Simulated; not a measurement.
**Choice of functional: CsCl**

```xyz
2
Lattice="4.1230 0.0000 0.0000 0.0000 4.1230 0.0000 0.0000 0.0000 4.1230" Properties=species:S:1:pos:R:3 pbc="T T T"
Cs    0.0000    0.0000    0.0000
Cl    2.0615    2.0615    2.0615
```

Atoms are numbered in the order listed.

The cell is COD entry 9008789, as deposited and not checked against the literature; nothing was relaxed.

Spin–orbit coupling is left out, though it moves levels of the heavy atoms by tenths of an eV or more.

One fixed cell is solved with several functionals by LAPW (all electrons), scalar-relativistically. A positive pressure means that the functional wants a larger cell.

Settings: a Γ-centred 6×6×6 k mesh, Fermi–Dirac smearing of 0.03 eV, basis error target 1 meV/atom, no spin polarisation.

```tsv
setting	P (GPa)	gap over the k mesh and a high-symmetry path (eV)	lowest level at Γ above −25 eV, from the valence-band top or, without a gap, the Fermi level (eV)
PBE	1.00	5.27	-19.36
LDA	-2.09	4.85	-19.39
PBEsol	-0.66	5.06	-19.36
r²SCAN	0.24	5.90	-19.87
```

Run times: 4 timed runs behind this (inputs of 2 atoms) needed 6.3 to 8.9 s of wall time each, on one thread of Arm Neoverse V1 (where recorded). Some hosts were shared with other jobs. The program was a development build.
